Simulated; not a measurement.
CuI: the effect of functional

Crystal: CuI.

```xyz
4
Lattice="4.0902 0.0000 0.0000 0.0000 4.0902 0.0000 0.0000 0.0000 6.5515" Properties=species:S:1:pos:R:3 pbc="T T T"
I     0.0000    2.0451    4.8680
I     2.0451    0.0000    1.6835
Cu    0.0000    0.0000    0.0000
Cu    2.0451    2.0451    0.0000
```

Measurements of this composition are mostly on another form, of space group No. 216.

Alike in all runs:

| Item | Value |
| --- | --- |
| Program | unnamed code |
| Task | band structure |
| Potentials or basis | all-electron LAPW, scalar-relativistic |
| Cutoff | 255 eV (chosen from the basis error) |
| Basis error allowed | 0.002 eV/atom |
| k mesh | 7 × 7 × 4 |
| Occupations | fermi-dirac, width 0.05 eV |
| Spin | no spin polarisation |

| functional | gap on the mesh (eV) | pressure (GPa) | largest force (eV/Å) |
| --- | --- | --- | --- |
| PBEsol | 1.49 | -1.7 | 0.23 |
| LDA | ? | ? | ? |
| r2SCAN | 2.09 | 0.2 | 0.01 |

Question: What does the run with functional LDA give?

Answer: gap on the mesh 1.41 eV; pressure -3.6 GPa; largest force 0.49 eV/Å.

Caveats: spin-orbit coupling is left out, which moves the levels of the heavy elements; this functional lacks dispersion, which binds the layers, so the pressure and a relaxed spacing across them are unreliable (some runs).

Wall-clock times with 4 atoms in the input: LDA band structure, 43 s; PBEsol band structure, 45 s; r2SCAN band structure, 51 s. They ran on 2 threads of AMD EPYC 7R43 (Zen 3). This isn't a like-for-like benchmark. The hosts were shared, so the times are rough. The program was a development build.
